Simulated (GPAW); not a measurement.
Wanted: an ASE script for a GPAW 26.7.0 run.

```
Task                : equation of state
Functional          : MS2
Potentials or basis : GPAW PAW data sets (gpaw-data 1.2.1)
Cutoff              : 600 eV
Basis               : pw
k mesh              : 11 × 11 × 11
Occupations         : fermi-dirac, width 0.05 eV
Spin                : no spin polarisation
Maxiter             : 150
Eos scales          : [0.94, 0.96, 0.98, 1.0, 1.02, 1.04, 1.06]
```

The structure of Ag lies in POSCAR:

```
Ag
1.0
    0.0000000000      2.0427500000      2.0427500000
    2.0427500000      0.0000000000      2.0427500000
    2.0427500000      2.0427500000      0.0000000000
Ag
1
Direct
    0.0000000000      0.0000000000      0.0000000000
```

One way to write it, as run:

run.py

```python
from ase.eos import EquationOfState
from ase.io import Trajectory, read
from ase.units import GPa
from gpaw import GPAW, PW

atoms = read('POSCAR')

traj = Trajectory('eos.traj', 'w')
volumes, energies = [], []
for x in [0.94, 0.96, 0.98, 1.0, 1.02, 1.04, 1.06]:
    a = atoms.copy()
    a.set_cell(atoms.cell * x**(1 / 3), scale_atoms=True)
    calc = GPAW(mode=PW(600),
                xc='MGGA_X_MS2+GGA_C_REGTPSS',
                kpts={'size': (11, 11, 11), 'gamma': True},
                occupations={'name': 'fermi-dirac', 'width': 0.05},
                nbands=18,
                convergence={'density': 1e-05, 'energy': 1e-05},
                maxiter=150,
                txt=f'eos-{x:.2f}.txt')
    a.calc = calc
    energies.append(a.get_potential_energy(force_consistent=True))
    volumes.append(a.get_volume())
    p = -a.get_stress()[:3].mean() / GPa
    calc.write(f'eos-{x:.2f}.gpw')
    traj.write(a)
    print(f'{x:.2f} {volumes[-1]:10.4f} A^3 {energies[-1]:14.6f} eV {p:9.3f} GPa', flush=True)

v0, e0, B = EquationOfState(volumes, energies, eos='birchmurnaghan').fit()
print(f'V0 = {v0:.4f} A^3, E0 = {e0:.6f} eV, B0 = {B / GPa:.2f} GPa')
```

Potentials or basis: GPAW PAW data sets (gpaw-data 1.2.1), pw.

Command:

```console
$ OMP_NUM_THREADS=1 python run.py
```

It gave:

```json
{
 "Equilibrium volume": "16.71 Å³/atom (rough: see the caveat)",
 "Bulk modulus": "118 GPa (rough)"
}
```

Caveat: the PAW data sets were made with another functional, which shifts forces and pressure a little.

Run time: 4.5 min on 1 thread of Intel(R) Xeon(R) Platinum 8488C (Sapphire Rapids), on a shared host, peak memory 0.74 GiB.
